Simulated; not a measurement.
**One atom moved over a plane in ZrS₂**

The calculation used an electronic-structure code, DFT PBE+D3(BJ), scalar-relativistic, plane waves, PAW. Cutoff 420 eV, Γ-centred 12×12×6 k-points, Gaussian smearing of 0.05 eV. No spin polarisation. Energies are free energies at this smearing, counted from the undisturbed cell; pressure is positive in compression.

Reference structure (as given, not relaxed at this level; it stands at 0.3 GPa):

```xyz
3
Lattice="3.6300 0.0000 0.0000 -1.8150 3.1437 0.0000 0.0000 0.0000 5.8500" Properties=species:S:1:pos:R:3 pbc="T T T"
Zr    0.0000    0.0000    0.0000
S     0.0000    2.0958    1.4578
S     1.8150    1.0479    4.3922
```

Atom 1 (Zr) is moved by p along (0.000, 1.000, 0.000) and q along (0.000, 0.000, 1.000) (Å), all else fixed. Points are written (p, q).

Energy above the undisturbed cell in eV/cell (a dash: not computed):

```
 p \ q  -0.600  -0.300  0.000  0.300  0.600
-0.600    8.72    3.76   1.38      ?      ?
-0.300    3.65    1.20   0.22      ?   3.16
 0.000    2.53    0.66   0.00   0.66   2.53
 0.300    3.16       ?   0.22   1.20   3.65
 0.600       ?       ?   1.38   3.76   8.72
```

Question: Fill in the withheld energies.

Answer: (-0.600, 0.300): 1.79; (-0.600, 0.600): 4.38; (-0.300, 0.300): 0.95; (0.300, -0.300): 0.95; (0.600, -0.600): 4.38; (0.600, -0.300): 1.79.

Cost: 13 runs of about 8.3 core-minutes in all, on Intel Xeon Processor @ 2.50GHz (Skylake/Cascade Lake) (shared hosts).